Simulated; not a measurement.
## Structure optimisation: rubidium, bcc

Computed with DFT, revPBE, plane waves (420 eV) with PAW, scalar-relativistic. (PAW data from PBE, frozen cores regenerated.)

k-point mesh 8×8×8, Fermi-Dirac smearing 0.1 eV, no spin polarisation. Cell and atoms relax.

Starting structure:

```
Rb
1.0
    -2.79250    2.79250    2.79250
     2.79250   -2.79250    2.79250
     2.79250    2.79250   -2.79250
Rb
1
Direct
  0.00000 0.00000 0.00000
```

Task: The pressure at the start is 0.4 GPa. By how much does the volume change?

Result: From 87.10 to 99.42 Å³ per atom, 14.1 %. The final cell has a = 5.837 Å.

Task: How much energy does the relaxation gain?

Result: 14.4 meV per atom.

The revPBE relaxation behind this took 1.7 s of wall time on 4 threads (processor not recorded). The program was a development build.
